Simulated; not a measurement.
Crystal: CrTe2.

```xyz
3
Lattice="3.8633 0.0000 0.0000 -1.9316 3.3457 0.0000 0.0000 0.0000 6.1996" Properties=species:S:1:pos:R:3 pbc="T T T"
Te    1.9316    1.1152    4.6365
Te    0.0000    2.2305    1.5631
Cr    0.0000    0.0000    3.0998
```

The cell is a database's computed one.

Base run:

| Quantity | Value |
| --- | --- |
| Program | unnamed code |
| Functional | LDA |
| Potentials or basis | all-electron LAPW, scalar-relativistic |
| Cutoff | 239 eV |
| Density cutoff | 954 eV |
| Basis error allowed | 0.002 eV/atom |
| k mesh | 8 × 8 × 5 |
| Occupations | fermi-dirac, width 0.05 eV |
| Spin | collinear spin, ferromagnetic start |
| Starting moments | [0.0, 0.0, 3.0] μB |

Its results: pressure -5.9 GPa; net moment 2.49 μB per cell; site moments Te -0.15; Cr +2.73 μB; largest force 0.429 eV/Å.

**Question.** After a change of settings the same cell gave: pressure 0.0 GPa; net moment 2.57 μB per cell; site moments Te -0.25; Cr +3.07 μB; largest force 0.052 eV/Å. Which change was it?
A. functional from LDA to PBEsol
B. functional from LDA to PBEsol; basis error allowed from 0.002 eV/atom to 0.001 eV/atom
C. functional from LDA to r2SCAN

**Answer.** C.

Caveats: a cell with one magnetic atom can't hold antiferromagnetic order, which such compounds often take.

Not every run made on this cell is shown here.

Wall-clock times with 3 atoms in the input: LDA band structure, 24 s; PBEsol single point (2 runs), 24 to 25 s each; PBEsol band structure, 25 s; r2SCAN band structure, 39 s. They ran on 4 threads of Arm Neoverse V1 or Intel Xeon at 2.5 GHz (Skylake/Cascade Lake). Each time covers all that its run computed. The hosts were shared, and the program was a development build.
